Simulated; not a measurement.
CuO (Tenorite):

```
CELL_PARAMETERS angstrom
2.34185 -1.71130 0.00000
2.34185 1.71130 0.00000
-0.85003 0.00000 5.05787
ATOMIC_POSITIONS crystal
Cu 0.50000 0.00000 0.50000
Cu 0.00000 0.50000 0.00000
O 0.41840 0.58160 0.75000
O 0.58160 0.41840 0.25000
```

* Program: an electronic-structure code
* Task: relaxation of cell and atoms
* Functional: PBEsol
* Dispersion: D4
* Potentials or basis: built-in PAW
* Cutoff: 420 eV (not typed: the program's choice for these potentials)
* k mesh: 10 × 10 × 5
* Occupations: fermi-dirac, width 0.05 eV
* Spin: no spin polarisation

At the start: volume 10.13 Å³/atom.

Task: Where does the relaxation end?

Result: It ends after 24 steps and the volume is 10.51 Å³/atom (+3.7 %); space group P4_2/mmc (No. 131, to 0.05 Å).

Step by step:
```
step  energy change (eV)  largest force (eV/Å)  volume (Å³)
   1              0.0000                0.3606        40.54
   2             -0.0254                0.2837        40.22
   3             -0.0592                0.0158        40.06
   4             -0.0666                0.0135        40.60
   5             -0.0707                0.0113        41.17
   6             -0.0731                0.0021        41.17
   7             -0.0736                0.0006        41.15
   8             -0.0927                0.0010        41.15
   9             -0.1019                0.0037        41.55
  10             -0.1021                0.0199        41.90
  11             -0.1031                0.0022        41.76
  12             -0.1030                0.0002        41.78
  13             -0.1125                0.0013        41.78
  14             -0.1153                0.0019        41.94
  15             -0.1153                0.0002        41.98
  16             -0.1153                0.0006        41.97
  17             -0.1178                0.0002        41.97
  18             -0.1184                0.0008        42.01
  19             -0.1184                0.0008        42.02
  20             -0.1190                0.0006        42.02
  21             -0.1191                0.0002        42.02
  22             -0.1191                0.0002        42.02
  23             -0.1191                0.0000        42.03
  24             -0.1191                0.0001        42.03
```

Final structure:
```
Cu O
1.0
     2.03069   -2.02908    0.15820
     2.03069    2.02908    0.15820
    -0.39541    0.00000    5.06883
Cu O
2 2
Direct
  0.50000 0.00000 0.50000
  0.00000 0.50000 0.00000
  0.49997 0.50003 0.75000
  0.50003 0.49997 0.25000
```

Caveat: the plane-wave basis is chosen anew once the cell has moved, so the energies of steps on either side of that aren't comparable; the pressure holds a Pulay correction of +0.7 GPa for the finite cutoff; the run has no spin polarisation; the PAW data sets come from PBE, with cores solved anew for the run's functional, which leaves a small shift of forces and pressure.

Cost: the PBEsol+D4 cell relaxation behind this (4 atoms in its input) took 3.2 min of wall time on 2 threads of Intel Xeon at 2.5 GHz (Skylake/Cascade Lake), with a peak memory of 0.46 GiB. The command was `dft run input.yaml --threads 2 --pin off --max-ram 5632MiB --backend cpu --events-out ev --progress --plain --runs-dir out`. The host was shared with other jobs. The program was a development build.
